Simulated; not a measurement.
# SnS under changes of volume

One of the cells (24.863 Å³/atom); the others are scaled copies at fixed shape and fractional positions:

```
Sn S
1.0
     2.07400   -5.74000    0.00000
     2.07400    5.74000    0.00000
     0.00000    0.00000    4.17700
Sn S
2 2
Cartesian
  2.0740 4.3624 3.1327
  2.0740 -4.3624 1.0442
  2.0740 1.7335 3.1327
  2.0740 -1.7335 1.0442
```

Measurements of this composition are mostly on another form, of space group No. 62.

```yaml
Program: an electronic-structure code
Functional: PBEsol
Potentials_or_basis: all-electron LAPW, scalar-relativistic
Cutoff: 224 eV (chosen from the basis error)
Basis_error_allowed: 0.001 eV/atom
k_mesh: 7 × 7 × 7
Occupations: fermi-dirac, width 0.05 eV
Spin: no spin polarisation
```

```csv
volume (Å³/atom),energy over the lowest point (meV/atom),pressure (GPa),gap on the mesh (eV),largest force (eV/Å)
23.371,0.00,-1.0,0.57,0.156
23.869,5.06,-2.2,0.65,0.276
24.366,?,?,?,?
24.863,25.56,-4.3,0.79,0.493
25.360,40.26,-5.2,0.86,0.590
25.858,57.51,-5.9,0.90,0.682
26.355,77.01,-6.6,0.94,0.767
```

What does the run at 24.366 Å³/atom give?

Energy over the lowest point 13.71 meV/atom; pressure -3.3 GPa; gap on the mesh 0.72 eV; largest force 0.388 eV/Å.

Worked out: A Birch-Murnaghan fit of order 3 (a polynomial in V^(-2/3)) to the other rows has its minimum at 23.00 Å³/atom, just outside them, with B0 = V·E''(V) = 66 GPa and B' = 4.4 at fixed shape and positions, which overstates the stiffness. It gives 13.71 meV/atom at 24.366 Å³/atom, against the run's 13.71, and -dE/dV = -3.3 GPa, against -3.3. A parabola through the other rows of the gap, of slope 3.47 eV per unit of ln V there, gives 0.73 eV, against the run's 0.72.

Energies are extrapolated to zero smearing.

Caveats: spin-orbit coupling is left out, which moves the levels of the heavy elements; an odd mesh through Γ misses points on the zone boundary, where band edges often lie; the cell was measured hot, at 905 K.

Cost: 7 timed runs behind this (PBEsol single point; inputs of 4 atoms) took 11 to 12 s of wall time each (median 12 s), on 2 threads of Intel Xeon 6975P-C (Granite Rapids). Launch command: `dft run input.yaml --threads 2 --pin off --max-ram 8192MiB --backend cpu --events-out ev --progress --plain --runs-dir out`. The hosts were shared with other jobs. The program was a development build.
